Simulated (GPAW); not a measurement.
# ErS (Fm-3m) in GPAW: convergence with k mesh

Aim: find how far k mesh must go before the results for ErS settle, at LDA. This setting moves, with any that are tied to it; all else stays.

Program: GPAW 26.7.0. These are calculated values, not measurements. Logs are shortened: lines on timing, memory, paths and dates and some standing lists are left out, and cuts for length are marked. The log counts tension as positive stress, the text compression.

### 1 Starting point

It takes space group Fm-3m (No. 225, cubic). Conventional cell: a = 5.442 Å, b = 5.442 Å, c = 5.442 Å, α = 90.00°, β = 90.00°, γ = 90.00°. Er (site symmetry m-3m) is surrounded by 6 S at 2.72 Å. Around S (site symmetry m-3m) lie 6 Er at 2.72 Å.

### 2 With k mesh 2 × 2 × 2

run.py

```python
from ase.dft.bandgap import bandgap
from ase.io import read, write
from ase.units import GPa
from gpaw import GPAW, PW

atoms = read('POSCAR')
atoms.set_initial_magnetic_moments([3.0, 0.0])

calc = GPAW(mode=PW(800),
            xc='LDA',
            kpts={'size': (2, 2, 2), 'gamma': True},
            occupations={'name': 'fermi-dirac', 'width': 0.05},
            nbands=28,
            convergence={'density': 1e-05, 'energy': 1e-05},
            maxiter=100,
            txt='gpaw.txt')
atoms.calc = calc
energy = atoms.get_potential_energy()
forces = atoms.get_forces()
stress = atoms.get_stress()
calc.write('gs.gpw')
write('result.traj', atoms)
print(f'Energy: {energy:.6f} eV')
print('Forces (eV/A):')
print(forces.round(4))
print('Stress (GPa):', (stress / GPa).round(3))
print('Moments:', calc.get_magnetic_moments().round(3))
print('Fermi level:', round(calc.get_fermi_level(), 4), 'eV')
print(f'Gap: {bandgap(calc)[0]:.4f} eV, direct: {bandgap(calc, direct=True)[0]:.4f} eV')
```

POSCAR

```
ErS
1.0
    0.0000000000      2.7210000000      2.7210000000
    2.7210000000      0.0000000000      2.7210000000
    2.7210000000      2.7210000000      0.0000000000
Er S
1 1
Direct
    0.0000000000      0.0000000000      0.0000000000
    0.5000000000      0.5000000000      0.5000000000
```

Potentials or basis: the program's PAW data sets (release 1.2.1) made for this functional, pw.

The run is started by

```sh
$ OMP_NUM_THREADS=1 python run.py
```

gpaw.txt:

```text
__  _  _
 | _ |_)|_||  |
 |__||  | ||/\| - 26.7.0

Input parameters:
  mode=PW(ecut=800.0),
  convergence={'density': 1e-05, 'energy': 1e-05},
  kpts=MonkhorstPack(size=(2, 2, 2), gamma=True),
  maxiter=100,
  nbands=28,
  occupations=Occupations(name='fermi-dirac', width=0.05),
  xc=XC(name='LDA')

Diagonalizing LCAO Hamiltonian
Converting LCAO to pw mode

                S

       Er

Atoms  # Å, Bohr magnetons
|   | symbol |        x |        y |        z |    initial magnetic moments |
|---|--------|----------|----------|----------|-----------------------------|
| 0 |     Er | 0.000000 | 0.000000 | 0.000000 | ( 0.0000,  0.0000,  3.0000) |
| 1 |      S | 2.721000 | 2.721000 | 2.721000 | ( 0.0000,  0.0000,  0.0000) |

Unit cell  # Å
| periodic |        x |        y |        z |  lengths |    angles |
|----------|----------|----------|----------|----------|-----------|
|      yes | 0.000000 | 2.721000 | 2.721000 | 3.848075 | 60.000000 |
|      yes | 2.721000 | 0.000000 | 2.721000 | 3.848075 | 60.000000 |
|      yes | 2.721000 | 2.721000 | 0.000000 | 3.848075 | 60.000000 |

Number of symmetries: 48
Symmetry operations  # r_c * U_cc + t_c -> r_c
|    | kind |            matrix            |
|----|------|------------------------------|
|  0 |  σ   |  1, 0, 0,  1, 0,-1,  1,-1, 0 |
|  1 |  C2  |  1, 0, 0,  1,-1, 0,  1, 0,-1 |
|  2 |  E   |  1, 0, 0,  0, 1, 0,  0, 0, 1 |
|  3 |  σ   |  1, 0, 0,  0, 0, 1,  0, 1, 0 |
|  4 |  C4  |  1, 0,-1,  1, 0, 0,  1,-1, 0 |
|  5 |  S6  |  1, 0,-1,  1,-1, 0,  1, 0, 0 |
|  6 |  σ   |  1, 0,-1,  0, 1,-1,  0, 0,-1 |
|  7 |  C3  |  1, 0,-1,  0, 0,-1,  0, 1,-1 |
|  8 |  S6  |  1,-1, 0,  1, 0, 0,  1, 0,-1 |
|  9 |  C4  |  1,-1, 0,  1, 0,-1,  1, 0, 0 |
| 10 |  C3  |  1,-1, 0,  0,-1, 1,  0,-1, 0 |
| 11 |  σ   |  1,-1, 0,  0,-1, 0,  0,-1, 1 |
| 12 |  σ   |  0, 1, 0,  1, 0, 0,  0, 0, 1 |
| 13 |  C4  |  0, 1, 0,  0, 1,-1, -1, 1, 0 |
| 14 |  C3  |  0, 1, 0,  0, 0, 1,  1, 0, 0 |
| 15 |  S6  |  0, 1, 0, -1, 1, 0,  0, 1,-1 |
| 16 |  C2  |  0, 1,-1,  1, 0,-1,  0, 0,-1 |
| 17 |  σ   |  0, 1,-1,  0, 1, 0, -1, 1, 0 |
| 18 |  S4  |  0, 1,-1,  0, 0,-1,  1, 0,-1 |
| 19 |  C4  |  0, 1,-1, -1, 1, 0,  0, 1, 0 |
| 20 |  C3  |  0, 0, 1,  1, 0, 0,  0, 1, 0 |
| 21 |  σ   |  0, 0, 1,  0, 1, 0,  1, 0, 0 |
| 22 |  S6  |  0, 0, 1,  0,-1, 1, -1, 0, 1 |
| 23 |  C4  |  0, 0, 1, -1, 0, 1,  0,-1, 1 |
| 24 |  S4  |  0, 0,-1,  1, 0,-1,  0, 1,-1 |
| 25 |  C3  |  0, 0,-1,  0, 1,-1,  1, 0,-1 |
| 26 |  C2  |  0, 0,-1,  0,-1, 0, -1, 0, 0 |
| 27 |  S6  |  0, 0,-1, -1, 0, 0,  0,-1, 0 |
| 28 |  S4  |  0,-1, 1,  1,-1, 0,  0,-1, 0 |
| 29 |  C4  |  0,-1, 1,  0, 0, 1, -1, 0, 1 |
| 30 |  C2  |  0,-1, 1,  0,-1, 0,  1,-1, 0 |
| 31 |  σ   |  0,-1, 1, -1, 0, 1,  0, 0, 1 |
| 32 |  C3  |  0,-1, 0,  1,-1, 0,  0,-1, 1 |
| 33 |  S6  |  0,-1, 0,  0, 0,-1, -1, 0, 0 |
| 34 |  S4  |  0,-1, 0,  0,-1, 1,  1,-1, 0 |
| 35 |  C2  |  0,-1, 0, -1, 0, 0,  0, 0,-1 |
| 36 |  C2  | -1, 1, 0,  0, 1, 0,  0, 1,-1 |
| 37 |  S6  | -1, 1, 0,  0, 1,-1,  0, 1, 0 |
| 38 |  S4  | -1, 1, 0, -1, 0, 1, -1, 0, 0 |
| 39 |  C3  | -1, 1, 0, -1, 0, 0, -1, 0, 1 |
| 40 |  S6  | -1, 0, 1,  0, 0, 1,  0,-1, 1 |
| 41 |  C2  | -1, 0, 1,  0,-1, 1,  0, 0, 1 |
| 42 |  C3  | -1, 0, 1, -1, 1, 0, -1, 0, 0 |
| 43 |  S4  | -1, 0, 1, -1, 0, 0, -1, 1, 0 |
[... 89 lines left out ...]
    |    p |        |      20.105 |    0.979 |
    |    d |        |       0.000 |    0.900 |

    Using partial waves for S as LCAO basis

Reference energy: -366696.664235  # eV

eigensolver:
  PPCG
  Converge bands: occupied
  niter=2

density mixing:
  MSR1-Mixer
  Pratt-step length: 0.05
  Maximum mixing coefficient: 0.75
  Old densities: 10
  SVD Regularization: 0.005
  Good broyden scale: 1.0
  Trust region scale: 1.0
  Backstep threshold: 4.0
  History deletion threshold: 6.0
  Fourier metric: weight=20.0, sigma=0.015

occupation numbers:
  Fermi-Dirac:
    width: 0.0500  # eV

poisson solver:
  ecut: 6400.0  # eV

xc functional:
  name: None

convergence criteria:
- Maximum integral of absolute [dens]ity change: 1e-05 electrons / valence electron
- Maximum [total energy] change in last 3 cyles: 1e-05 eV / valence electron
- Maximum integral of absolute [eigenst]ate change: 4e-08 eV^2 / valence electron
maximum number of iterations: 100

SCF iterations
|iter     | |      energy | eigst |  dens |  magmom |
|---------|-|-------------|-------|-------|---------|
|iter:   1| |  -21.465112 | -0.14 |       |  +2.8380|
|iter:   2| |  -12.980194 | -1.17 | -0.53 |  +2.7082|
|iter:   3| |  -11.978059 | -1.58 | -0.93 |  +2.6397|
|iter:   4| |  -11.895901 | -2.95 | -1.24 |  +2.6487|
|iter:   5| |  -11.960818 | -2.26 | -1.38 |  +2.6845|
|iter:   6| |  -11.905195 | -2.32 | -1.22 |  +2.7379|
|iter:   7| |  -11.885465 | -4.01 | -1.67 |  +2.7221|
|iter:   8| |  -11.872659 | -3.61 | -1.78 |  +2.7022|
|iter:   9| |  -11.870562 | -4.71 | -2.04 |  +2.7089|
|iter:  10| |  -11.863249 | -3.69 | -2.11 |  +2.7160|
|iter:  11| |  -11.862343 | -4.95 | -2.60 |  +2.7303|
|iter:  12| |  -11.862426 | -6.44 | -3.14 |  +2.7374|
|iter:  13| |  -11.862323c| -6.73 | -3.26 |  +2.7438|
|iter:  14| |  -11.862268c| -7.55c| -4.03 |  +2.7451|
|iter:  15| |  -11.862282c| -8.46c| -3.96 |  +2.7452|
|iter:  16| |  -11.862304c| -8.07c| -4.20 |  +2.7452|
|iter:  17| |  -11.862296c| -9.11c| -4.86 |  +2.7452|
|iter:  18| |  -11.862301c| -7.56c| -4.90 |  +2.7452|
|iter:  19| |  -11.862300c| -8.59c| -5.29c|  +2.7452|

Converged in 19 steps
Energy contributions relative to reference atoms: (reference = -366696.664235)

Energy contributions:
  Kinetic:         -59.259331
  Coulomb:          54.146601
  Zero:              1.116316
  External:          0.000000
  Xc:               -7.788107
  Entropy:          -0.155560
  Spinorbit:         0.000000
  ----------------------------
  Free energy:     -11.940080
  Extrapolated:    -11.862300

dipole moment: (-27.046871, -27.046871, -27.046871)  # |e|*Ang

Total magnetic moment: (0.000000, 0.000000, 2.745188)

Local magnetic moments
|        x |        y |        z |
|----------|----------|----------|
| 0.000000 | 0.000000 | 2.584693 |  # Er   0
| 0.000000 | 0.000000 | 0.094833 |  # S    1

Fermi level: 8.711
Eigenvalues  # (at kpt = [0.000, 0.000, 0.000])
| band index |      eig [eV] | occ [0-1] |      eig [eV] | occ [0-1] |
|------------|---------------|-----------|---------------|-----------|
|          0 |       -39.900 |     1.000 |       -38.837 |     1.000 |
|        ... |               |           |               |           |
|          4 |        -4.553 |     1.000 |        -4.412 |     1.000 |
|          5 |         6.134 |     1.000 |         7.029 |     1.000 |
|          6 |         6.134 |     1.000 |         7.029 |     1.000 |
|          7 |         6.134 |     1.000 |         7.029 |     1.000 |
|          8 |         6.691 |     1.000 |         8.575 |     0.939 |
|          9 |         6.761 |     1.000 |         8.718 |     0.465 |
[... 8 lines left out ...]
|         18 |        11.737 |     0.000 |        11.855 |     0.000 |
|         19 |        11.796 |     0.000 |        12.009 |     0.000 |
|        ... |               |           |               |           |
|         27 |        27.261 |     0.000 |        27.478 |     0.000 |

No gap
No difference between direct/indirect transitions

Forces  # eV/Ang
|       x |        y |        z |
|---------|----------|----------|
| 0.00000 | -0.00000 | -0.00000 |  # Er   0
| 0.00000 |  0.00000 | -0.00000 |  # S    1

Stress tensor  # eV/Ang^3
|        x |        y |        z |
|----------|----------|----------|
| 0.018563 | 0.000000 | 0.000000 |
| 0.000000 | 0.018563 | 0.000000 |
| 0.000000 | 0.000000 | 0.018563 |

# Writing to gs.gpw (mode='')
```

Wall time 23 s (1 thread of Arm Neoverse V1, shared host); peak memory 0.2 GiB.

What came out:

| Item | Value |
| --- | --- |
| Free energy | -11.9401 eV |
| Pressure | -3.0 GPa |
| Band gap on the k mesh | none (metal or under the smearing width) |
| Net moment | 2.75 μB per cell |
| Site moments | Er +2.58; S +0.09 μB |

### 3 With k mesh 3 × 3 × 3

Edit run.py of step 2 so:

```diff
@@ -10,3 +10,3 @@
             xc='LDA',
-            kpts={'size': (2, 2, 2), 'gamma': True},
+            kpts={'size': (3, 3, 3), 'gamma': True},
             occupations={'name': 'fermi-dirac', 'width': 0.05},
```

POSCAR is that of step 2.

Potentials or basis: the program's PAW data sets (release 1.2.1) made for this functional, pw.

The run is started by

```sh
$ OMP_NUM_THREADS=1 python run.py
```

Run time: 24 s. Hardware: 1 thread of Arm Neoverse V1, shared host; peak memory 0.2 GiB.

What came out:

- Free energy: -12.3765 eV
- Pressure: -1.9 GPa
- Band gap on the k mesh: none (metal or under the smearing width)
- Net moment: 2.44 μB per cell
- Site moments: Er +2.42; S +0.02 μB

### 4 With k mesh 4 × 4 × 4

Edit run.py of step 3 so:

```diff
@@ -10,3 +10,3 @@
             xc='LDA',
-            kpts={'size': (3, 3, 3), 'gamma': True},
+            kpts={'size': (4, 4, 4), 'gamma': True},
             occupations={'name': 'fermi-dirac', 'width': 0.05},
```

POSCAR is that of step 3.

The run is started by

```sh
$ OMP_NUM_THREADS=1 python run.py
```

Run time: 49 s. Hardware: 1 thread of Arm Neoverse V1, shared host; peak memory 0.21 GiB.

What came out:

* Free energy: -12.3588 eV
* Pressure: -1.2 GPa
* Band gap on the k mesh: none (metal or under the smearing width)
* Net moment: 2.28 μB per cell
* Site moments: Er +2.32; S +0.00 μB

### 5 With k mesh 5 × 5 × 5

Edit run.py of step 4 so:

```diff
@@ -10,3 +10,3 @@
             xc='LDA',
-            kpts={'size': (4, 4, 4), 'gamma': True},
+            kpts={'size': (5, 5, 5), 'gamma': True},
             occupations={'name': 'fermi-dirac', 'width': 0.05},
```

POSCAR is that of step 4.

The run is started by

```sh
$ OMP_NUM_THREADS=1 python run.py
```

Run time: 53 s. Hardware: 1 thread of Arm Neoverse V1, shared host; peak memory 0.21 GiB.

The run converged. Its results:

| Property | Result |
| --- | --- |
| Free energy | -12.3429 eV |
| Pressure | -0.8 GPa |
| Band gap on the k mesh | none (metal or under the smearing width) |
| Net moment | 2.15 μB per cell |
| Site moments | Er +2.26; S +0.00 μB |

### 6 With k mesh 6 × 6 × 6

Edit run.py of step 5 so:

```diff
@@ -10,3 +10,3 @@
             xc='LDA',
-            kpts={'size': (5, 5, 5), 'gamma': True},
+            kpts={'size': (6, 6, 6), 'gamma': True},
             occupations={'name': 'fermi-dirac', 'width': 0.05},
```

POSCAR is that of step 5.

Potentials or basis: the program's PAW data sets (release 1.2.1) made for this functional, pw.

The run is started by

```sh
$ OMP_NUM_THREADS=1 python run.py
```

Wall time 81 s (1 thread of Arm Neoverse V1, shared host); peak memory 0.23 GiB.

Results (log left out):

* Free energy: -12.3462 eV
* Pressure: -1.0 GPa
* Band gap on the k mesh: none (metal or under the smearing width)
* Net moment: 2.25 μB per cell
* Site moments: Er +2.31; S +0.00 μB

### 7 With k mesh 8 × 8 × 8

Edit run.py of step 6 so:

```diff
@@ -10,3 +10,3 @@
             xc='LDA',
-            kpts={'size': (6, 6, 6), 'gamma': True},
+            kpts={'size': (8, 8, 8), 'gamma': True},
             occupations={'name': 'fermi-dirac', 'width': 0.05},
```

POSCAR is that of step 6.

The run is started by

```sh
$ OMP_NUM_THREADS=1 python run.py
```

It took 2.2 min on 1 thread of Arm Neoverse V1, shared host; peak memory 0.25 GiB.

Results (log left out):

```yaml
Free_energy: -12.3490 eV
Pressure: -1.0 GPa
Band_gap_on_the_k_mesh: none (metal or under the smearing width)
Net_moment: 2.23 μB per cell
Site_moments: Er +2.30; S +0.00 μB
```

### 8 With k mesh 9 × 9 × 9

Edit run.py of step 7 so:

```diff
@@ -10,3 +10,3 @@
             xc='LDA',
-            kpts={'size': (8, 8, 8), 'gamma': True},
+            kpts={'size': (9, 9, 9), 'gamma': True},
             occupations={'name': 'fermi-dirac', 'width': 0.05},
```

POSCAR is that of step 7.

The run is started by

```sh
$ OMP_NUM_THREADS=1 python run.py
```

Wall time 2.8 min (1 thread of Arm Neoverse V1, shared host); peak memory 0.27 GiB.

Results (log left out):

```yaml
Free_energy: -12.3493 eV
Pressure: -1.0 GPa
Band_gap_on_the_k_mesh: none (metal or under the smearing width)
Net_moment: 2.23 μB per cell
Site_moments: Er +2.30; S +0.00 μB
```

### 9 With k mesh 11 × 11 × 11

Edit run.py of step 8 so:

```diff
@@ -10,3 +10,3 @@
             xc='LDA',
-            kpts={'size': (9, 9, 9), 'gamma': True},
+            kpts={'size': (11, 11, 11), 'gamma': True},
             occupations={'name': 'fermi-dirac', 'width': 0.05},
```

POSCAR is that of step 8.

Potentials or basis: the program's PAW data sets (release 1.2.1) made for this functional, pw.

The run is started by

```sh
$ OMP_NUM_THREADS=1 python run.py
```

Wall time 4.3 min (1 thread of Arm Neoverse V1, shared host); peak memory 0.31 GiB.

Results (log left out):

```yaml
Free_energy: -12.3502 eV
Pressure: -1.0 GPa
Band_gap_on_the_k_mesh: none (metal or under the smearing width)
Net_moment: 2.21 μB per cell
Site_moments: Er +2.29; S +0.00 μB
```

### 10 The series at a glance

```tsv
k mesh	energy less the tightest run, at zero smearing (meV/atom)	pressure (GPa)	largest site moment (μB)	SCF cycles	CPU time (s)	peak memory (GiB)
2 × 2 × 2	205.55	-2.97	2.58	19	23	0.2
3 × 3 × 3	-11.97	-1.90	2.42	16	24	0.2
4 × 4 × 4	-4.16	-1.18	2.32	19	49	0.21
5 × 5 × 5	3.80	-0.81	2.26	17	53	0.21
6 × 6 × 6	2.74	-0.99	2.31	17	81	0.23
8 × 8 × 8	1.03	-1.03	2.30	16	130	0.25
9 × 9 × 9	0.85	-0.99	2.30	17	170	0.27
11 × 11 × 11	0.00	-0.96	2.29	17	260	0.31
```

Against the tightest run, the energy stays within 1 meV/atom from 9 × 9 × 9 on; the pressure stays within 0.1 GPa from 6 × 6 × 6 on; the largest site moment stays within 0.02 μB from 6 × 6 × 6 on. Meshes of other sizes hit other points, so gaps and Fermi surfaces needn't settle smoothly. The tightest run that finished is the yardstick and may itself not be fully converged.

Caveats: one-centre terms of the f shell are cut off; the magnetic or orbital state may not be the lowest; spin-orbit coupling is left out, which moves the levels of the heavy elements; without U or exact exchange the f levels are misplaced, which can close gaps and shift moments and volumes.
